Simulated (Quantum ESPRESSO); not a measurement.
# GaP (P6_3mc) in Quantum ESPRESSO: reference runs

Aim: a first look at GaP with PBEsol, on the cell as given.

Program: Quantum ESPRESSO 7.5. These are calculated values, not measurements. Logs are shortened: lines on timing, memory, paths and dates and some standing lists are left out, and cuts for length are marked.

## Step 1: The crystal as given

It takes space group P6_3mc (No. 186, hexagonal). The conventional cell has a = 3.842 Å, b = 3.842 Å, c = 6.333 Å, α = 90.00°, β = 90.00°, γ = 120.00°. Ga (site symmetry 3m) has 4 P at 2.36 to 2.37 Å as nearest neighbours. Around P (site symmetry 3m) lie 4 Ga at 2.36 to 2.37 Å.

Measurements of this composition are mostly on another form, of space group No. 216.

## Step 2: Single point, PBEsol

pw.in reads:

```
&CONTROL
  calculation = 'scf'
  prefix = 'pwscf'
  outdir = './tmp'
  pseudo_dir = './pseudo'
  tprnfor = .true.
  tstress = .true.
  disk_io = 'low'
/
&SYSTEM
  ibrav = 0
  celldm(1) = 8
  nat = 4
  ntyp = 2
  ecutwfc = 56
  ecutrho = 448
  nbnd = 33
  occupations = 'smearing'
  smearing = 'fd'
  degauss = 0.00367493
/
&ELECTRONS
  conv_thr = 8d-10
  electron_maxstep = 120
  mixing_beta = 0.5
/
ATOMIC_SPECIES
Ga    69.7230 ga_pbesol_v1.4.uspp.F.UPF
P     30.9738 p_pbesol_v1.5.uspp.F.UPF
CELL_PARAMETERS alat
  0.9074745674621   0.0000000000000   0.0000000000000
 -0.4537372837310   0.7858960287194   0.0000000000000
  0.0000000000000   0.0000000000000   1.4959385531723
ATOMIC_POSITIONS crystal
Ga     0.3333333333    0.6666666667    0.0000544900
Ga     0.6666666667    0.3333333333    0.5000544900
P      0.3333333333    0.6666666667    0.3739455100
P      0.6666666667    0.3333333333    0.8739455100
K_POINTS automatic
8 8 4 0 0 0
```

pp_density.in reads:

```
&INPUTPP
  prefix = 'pwscf'
  outdir = './tmp'
  filplot = 'density.dat'
  plot_num = 0
/
&PLOT
  nfile = 1
  filepp(1) = 'density.dat'
  iflag = 3
  output_format = 6
  fileout = 'density.cube'
/
```

pp_potential.in reads:

```
&INPUTPP
  prefix = 'pwscf'
  outdir = './tmp'
  filplot = 'potential.dat'
  plot_num = 11
/
&PLOT
  nfile = 1
  filepp(1) = 'potential.dat'
  iflag = 3
  output_format = 6
  fileout = 'potential.cube'
/
```

Potentials or basis: GBRV 1.5 PBEsol.

Command:

```
$ OMP_NUM_THREADS=1 mpirun -n 2 pw.x -nk 2 -in pw.in > pw.out
$ OMP_NUM_THREADS=1 mpirun -n 1 pp.x -in pp_density.in > pp_density.out
$ OMP_NUM_THREADS=1 mpirun -n 1 pp.x -in pp_potential.in > pp_potential.out
```

pw.out:

```text
This program is part of the open-source Quantum ESPRESSO suite
     for quantum simulation of materials; please cite
         "P. Giannozzi et al., J. Phys.:Condens. Matter 21 395502 (2009);
         "P. Giannozzi et al., J. Phys.:Condens. Matter 29 465901 (2017);
         "P. Giannozzi et al., J. Chem. Phys. 152 154105 (2020);
     in publications or presentations arising from this work. More details at

     Message from routine setup:
     using ibrav=0 with symmetry is DISCOURAGED, use correct ibrav instead

     K-points division:     npool     =       2
     Subspace diagonalization in iterative solution of the eigenvalue problem:
     a serial algorithm will be used

     G-vector sticks info
     --------------------
     sticks:   dense  smooth     PW     G-vecs:    dense   smooth      PW
     Sum        1639     817    241                87459    30957    4891

     Using Slab Decomposition

     bravais-lattice index     =            0
     lattice parameter (alat)  =       8.0000  a.u.
     unit-cell volume          =     546.2397 (a.u.)^3
     number of atoms/cell      =            4
     number of atomic types    =            2
     number of electrons       =        48.00
     number of Kohn-Sham states=           33
     kinetic-energy cutoff     =      56.0000  Ry
     charge density cutoff     =     448.0000  Ry
     scf convergence threshold =      8.0E-10
     mixing beta               =       0.5000
     number of iterations used =            8  plain     mixing
     Exchange-correlation= SLA  PW   PSX  PSC
                           (   1   4  10   8   0   0   0)

     celldm(1)=   8.000000  celldm(2)=   0.000000  celldm(3)=   0.000000
     celldm(4)=   0.000000  celldm(5)=   0.000000  celldm(6)=   0.000000

     crystal axes: (cart. coord. in units of alat)
               a(1) = (   0.907475   0.000000   0.000000 )
               a(2) = (  -0.453737   0.785896   0.000000 )
               a(3) = (   0.000000   0.000000   1.495939 )

     reciprocal axes: (cart. coord. in units 2 pi/alat)
               b(1) = (  1.101959  0.636216 -0.000000 )
               b(2) = (  0.000000  1.272433  0.000000 )
               b(3) = (  0.000000 -0.000000  0.668477 )

     PseudoPot. # 1 for Ga read from file:
     ga_pbesol_v1.4.uspp.F.UPF
     Pseudo is Ultrasoft + core correction, Zval = 19.0
     Generated by new atomic code, or converted to UPF format
     Using radial grid of  871 points,  6 beta functions with:
                l(1) =   0
                l(2) =   0
                l(3) =   1
                l(4) =   1
                l(5) =   2
                l(6) =   2
     Q(r) pseudized with  8 coefficients,  rinner =    1.250   1.250   1.250
                                                       1.250   1.250

[... 26 lines left out ...]
         4        P      tau(   4) = (   0.4537373   0.2619653   1.3073688  )

     number of k points=    30  Fermi-Dirac smearing, width (Ry)=  0.0037
                       cart. coord. in units 2pi/alat
        k(    1) = (   0.0000000   0.0000000   0.0000000), wk =   0.0078125
        k(    2) = (   0.0000000   0.0000000   0.1671192), wk =   0.0156250
        k(    3) = (   0.0000000   0.0000000  -0.3342383), wk =   0.0078125
        k(    4) = (   0.0000000   0.1590541   0.0000000), wk =   0.0468750
        k(    5) = (   0.0000000   0.1590541   0.1671192), wk =   0.0937500
        k(    6) = (   0.0000000   0.1590541  -0.3342383), wk =   0.0468750
[... 22 lines left out ...]
        k(   29) = (   0.2754898   0.6362165   0.1671192), wk =   0.0937500
        k(   30) = (   0.2754898   0.6362165  -0.3342383), wk =   0.0468750

     Dense  grid:    87459 G-vectors     FFT dimensions: (  50,  50,  90)

     Smooth grid:    30957 G-vectors     FFT dimensions: (  36,  36,  60)

     Initial potential from superposition of free atoms

     starting charge      45.9997, renormalised to      48.0000
     Starting wfcs are   32 randomized atomic wfcs +    1 random wfcs

     Self-consistent Calculation

     iteration #  1     ecut=    56.00 Ry     beta= 0.50
     Davidson diagonalization with overlap
     ethr =  1.00E-02,  avg # of iterations =  6.6

     total energy              =    -853.23052710 Ry
     estimated scf accuracy    <      15.06174601 Ry
[... 71 lines left out ...]
     iteration # 12     ecut=    56.00 Ry     beta= 0.50
     Davidson diagonalization with overlap
     ethr =  9.74E-12,  avg # of iterations =  2.5

     End of self-consistent calculation

          k = 0.0000 0.0000 0.0000 (  3887 PWs)   bands (ev):

   -86.2295 -86.2294 -86.2287 -86.2287 -86.2287 -86.2287  -6.9505  -6.8657
    -6.8611  -6.8611  -6.8465  -6.8465  -6.7743  -6.7743  -6.7536  -6.7536
    -4.8988  -2.8192   0.9270   6.4835   6.4835   7.5529   7.7389   7.7389
     9.0122   9.4952  11.3197  11.3197  11.6980  13.1965  13.1965  15.5623
    15.5623
[... 83 lines left out ...]
   -86.2295 -86.2295 -86.2288 -86.2288 -86.2288 -86.2288  -6.9581  -6.9581
    -6.8317  -6.8317  -6.8247  -6.8247  -6.7751  -6.7751  -6.7548  -6.7548
    -2.8002  -2.8002   1.6314   1.6314   5.3725   5.3725   5.7669   5.7669
     9.5242   9.5242  11.1209  11.1209  14.4863  14.4863  15.8494  15.8494
    17.3583

          k = 0.0000-0.6362 0.0000 (  3874 PWs)   bands (ev):

   -86.2295 -86.2294 -86.2288 -86.2288 -86.2288 -86.2287  -6.9827  -6.9533
    -6.8391  -6.8379  -6.8075  -6.8037  -6.7921  -6.7747  -6.7579  -6.7418
    -2.8805  -1.8942   0.8621   2.0224   3.4836   4.9609   5.2191   6.5190
     9.1471  10.5297  11.4378  12.2947  13.5137  14.0705  15.6877  17.1338
    18.1671

          k = 0.0000-0.6362 0.1671 (  3862 PWs)   bands (ev):

   -86.2295 -86.2295 -86.2288 -86.2288 -86.2288 -86.2288  -6.9774  -6.9567
    -6.8375  -6.8327  -6.8148  -6.8110  -6.7859  -6.7715  -6.7565  -6.7453
    -2.7467  -2.0351   0.7622   1.5857   4.2070   5.1344   5.7316   6.2083
     9.3254   9.4281  11.4201  12.0470  12.9622  14.0880  16.6924  17.3926
    18.6014

          k = 0.0000-0.6362-0.3342 (  3860 PWs)   bands (ev):

   -86.2295 -86.2295 -86.2288 -86.2288 -86.2288 -86.2288  -6.9660  -6.9660
    -6.8301  -6.8301  -6.8209  -6.8209  -6.7748  -6.7748  -6.7519  -6.7519
    -2.3995  -2.3995   0.9687   0.9687   5.5332   5.5332   5.6095   5.6095
     9.3224   9.3224  10.6698  10.6698  14.6069  14.6069  16.0741  16.0741
    18.9499
[... 115 lines left out ...]
   -86.2295 -86.2295 -86.2288 -86.2288 -86.2288 -86.2288  -6.9617  -6.9617
    -6.8261  -6.8261  -6.8227  -6.8227  -6.7713  -6.7713  -6.7621  -6.7621
    -2.1358  -2.1358   1.0146   1.0146   3.9055   3.9055   5.9371   5.9371
    10.0981  10.0981  12.5026  12.5026  13.3533  13.3533  15.6790  15.6791
    16.7328

     the Fermi energy is     8.3835 ev

!    total energy              =    -861.06220078 Ry
     estimated scf accuracy    <          1.8E-11 Ry
     smearing contrib. (-TS)   =      -0.00000000 Ry
     internal energy E=F+TS    =    -861.06220078 Ry

     The total energy is F=E-TS. E is the sum of the following terms:
     one-electron contribution =    -793.38686894 Ry
     hartree contribution      =     413.10658704 Ry
     xc contribution           =    -107.80283641 Ry
     ewald contribution        =    -372.97908246 Ry

     convergence has been achieved in  12 iterations

     Forces acting on atoms (cartesian axes, Ry/au):

     atom    1 type  1   force =     0.00000000    0.00000000   -0.00007626
     atom    2 type  1   force =     0.00000000   -0.00000000   -0.00007626
     atom    3 type  2   force =    -0.00000000   -0.00000000    0.00007626
     atom    4 type  2   force =     0.00000000    0.00000000    0.00007626

     Total force =     0.000153     Total SCF correction =     0.000002

     Computing stress (Cartesian axis) and pressure

          total   stress  (Ry/bohr**3)                   (kbar)     P=       -5.70
  -0.00003772   0.00000000   0.00000000           -5.55        0.00        0.00
   0.00000000  -0.00003772   0.00000000            0.00       -5.55        0.00
  -0.00000000  -0.00000000  -0.00004079           -0.00       -0.00       -6.00

=------------------------------------------------------------------------------=
   JOB DONE.
=------------------------------------------------------------------------------=
```

pp_potential.out:

```text
This program is part of the open-source Quantum ESPRESSO suite
     for quantum simulation of materials; please cite
[... 5 lines left out ...]

     IMPORTANT: XC functional enforced from input :
     Exchange-correlation= PBESOL
                           (   1   4  10   8   0   0   0)
     Any further DFT definition will be discarded
     Please, verify this is what you really want

     G-vector sticks info
     --------------------
     sticks:   dense  smooth     PW     G-vecs:    dense   smooth      PW
     Sum        1639     817    241                87459    30957    4891

     Using Slab Decomposition

     Calling punch_plot, plot_num =  11
     Writing data to file  potential.dat
     Reading data from file  potential.dat

     Writing data to be plotted to file potential.cube
     Plot Type: 3D                     Output format: Gaussian cube

=------------------------------------------------------------------------------=
   JOB DONE.
=------------------------------------------------------------------------------=
```

Wall time 74 s (2 MPI ranks of AMD EPYC 7R43 (Zen 3), shared host); peak memory 0.48 GiB.

Results:

```
Free energy            : -11715.3481 eV
Pressure               : -0.6 GPa
Band gap on the k mesh : 1.27 eV, direct
```

Levels at points of the mesh, in eV from the valence-band top:
```csv
k point,band 22,band 23,band 24,band 25,band 26,band 27
"(0.00, 0.00, 0.00)",-0.19,0.00,0.00,1.27,1.76,3.58
"(0.00, 0.00, -0.50)",-0.71,-0.71,-0.71,2.05,2.05,4.35
"(0.00, -0.50, 0.00)",-2.78,-2.52,-1.22,1.41,2.79,3.70
"(0.00, -0.50, -0.50)",-2.21,-2.13,-2.13,1.58,1.58,2.93
```

A k mesh can miss the band edges. A hybrid or GW would open this gap; PBEsol tends to underestimate it.
